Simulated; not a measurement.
Input of a run:

The input input.yaml:

```yaml
crystal:
  lattice:
    - [3.196, 0.0, 0.0]
    - [0.0, 3.196, 0.0]
    - [0.0, 0.0, 3.196]
  atoms:
    - { symbol: In, position: [0.5, 0.5, 0.5] }
    - { symbol: Rh, position: [0.0, 0.0, 0.0] }
hamiltonian:
  xc: revpbe
  pseudopotentials: { kind: paw }
  dispersion: d3bj
kpoints:
  mp_grid: { grid: [8, 8, 8] }
scf:
  occupations: { method: fermi_dirac, width: 0.05 }
output:
  forces: true
  stress: true
  eigenvalues: true
relax:
  f_tol: 0.01
  max_steps: 40
  cell: { stress_tol: 0.05 }
```

Potentials or basis: built-in PAW.

The run is started by

```sh
$ dft run input.yaml --threads 2 --pin off --max-ram 5632MiB --backend cpu --events-out ev --progress --plain --runs-dir out
```

Estimate the band gap on the k mesh.

none (metal or under the smearing width).

Estimate the space group after relaxing (to 0.05 Å).

Pm-3m (No. 221).

Estimate the relaxed volume.

16.18 Å³/atom.

Final structure:
```yaml
crystal:
  lattice:
    - [3.18668, 0.00000, 0.00000]
    - [0.00000, 3.18668, 0.00000]
    - [0.00000, 0.00000, 3.18668]
  atoms:
    - { symbol: In, position: [0.50000, 0.50000, 0.50000] }
    - { symbol: Rh, position: [0.00000, 0.00000, 0.00000] }
```

Caveat: pairwise dispersion overbinds metals, which lowers pressure and volume; the PAW data sets come from PBE, with cores solved anew for the run's functional, which leaves a small shift of forces and pressure.

Cost: the revPBE+D3(BJ) cell relaxation behind this (2 atoms in its input) took 9 s on 2 threads of Intel Xeon at 2.5 GHz (Skylake/Cascade Lake), with a peak memory of 0.35 GiB. The host was shared, so the time is rough. The program was a development build.
